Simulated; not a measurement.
ZrSeS (P3m1) from a database structure, relaxed with r2SCAN+rVV10. Space group P3m1 (No. 156), trigonal; conventional cell a = 3.731 Å, c = 6.027 Å, 24.22 Å³ an atom. Zr has 3 S at 2.56 Å and 3 Se at 2.69 Å; Se has 3 Zr at 2.69 Å; S has 3 Zr at 2.56 Å.

```
Zr Se S
1.0
     3.73077    0.00000    0.00000
    -1.86539    3.23094    0.00000
     0.00000    0.00000    6.02704
Zr Se S
1 1 1
Direct
  0.66667 0.33333 0.01278
  0.33333 0.66667 0.74409
  0.00000 0.00000 0.24313
```

The questions ask for values computed with an electronic-structure code on this geometry. (Simulation; no magnetic order is allowed.)

Given (12×12×4 mesh): PBE gives an indirect gap of 0.61 eV, from Γ to L; the least direct gap is 1.26 eV at Γ.

(1) How does the gap change from PBE to LDA (12×12×4)?

(2) What does PBE+SOC give for the gap (12×12×4 mesh)?

(3) How does the gap change from PBE to HSE06 (6×6×4)?

(4) How does the gap change from PBE to PBE0 (6×6×4)?

(5) What does G0W0@PBE with 538 empty bands, a screening cutoff of 220 eV and a 6×6×2 mesh give?

(6) How do the levels compare, in gap and in cost?

Results:

(1) The LDA gap is indirect, 0.51 eV (Γ to L), below the direct gap of 1.16 eV at Γ. The gap differs by -0.10 eV from PBE's.

(2) The PBE+SOC gap is indirect, 0.50 eV (Γ to L), below the direct gap of 1.14 eV at Γ. The gap differs by -0.11 eV from PBE's.

(3) With HSE06 the valence top lies at Γ and the conduction bottom at L, 1.31 eV higher; the smallest vertical gap, at Γ, is 2.04 eV. The gap differs by +0.70 eV from PBE's.

(4) PBE0 gives an indirect gap of 1.97 eV, from Γ to L; the least direct gap is 2.70 eV at Γ. The gap differs by +1.36 eV from PBE's.

(5) 1.44 eV (the shift on the mesh added to PBE's least gap). The quasiparticle gap on this mesh is 1.43 eV (Γ to L), against 0.60 eV from PBE: +0.83 eV. Renormalisation factors Z lie between 0.68 and 0.74. The G0W0 figures hold for the stated bands, cutoff and mesh and aren't extrapolated.

(6) Taking G0W0@PBE (538 empty bands, 220 eV, 6×6×2), 1.44 eV, as the yardstick (a computed one, not at the basis limit), HSE06 comes nearest, -0.13 eV off, at about 9 times r2SCAN's cost; G0W0 itself took about 120 times r2SCAN's cost. The others: r2SCAN -0.51, PBE0 +0.53, PBE -0.83, LDA -0.93 eV. The yardstick's own error is a tenth of an eV or more. r2SCAN covers 45 % of the step from PBE to HSE06, while HSE06 needs about 9 times r2SCAN's cost (on a coarser mesh). For gaps to 0.1 eV, spin-orbit coupling (up to 0.12 eV here) has to be included. All these functionals give a gap of the same kind, indirect.

Only the levels marked +SOC include spin-orbit coupling.

The meshes of the hybrids are coarse, so their gaps aren't converged to the digits shown.

Run times: 9 timed runs behind this (inputs of 3 atoms) needed 7.1 s to 25 min of wall time each (median 39 s), on 2 threads of Arm Neoverse V2. Of these: LDA single point, 7.1 s; PBE band structure, 7.6 s; r2SCAN single point, 13 s; r2SCAN+rVV10 relaxation, 76 s; HSE06 single point, 2 min; PBE0 single point, 2.1 min. Launch command: `dft run input.yaml --threads 2 --pin off --max-ram 2211MiB --backend cpu --events-out ev --progress --plain --runs-dir out`. The times give a sense of scale, and aren't a controlled comparison. The hosts were shared, so the times are rough. The program was a development build.
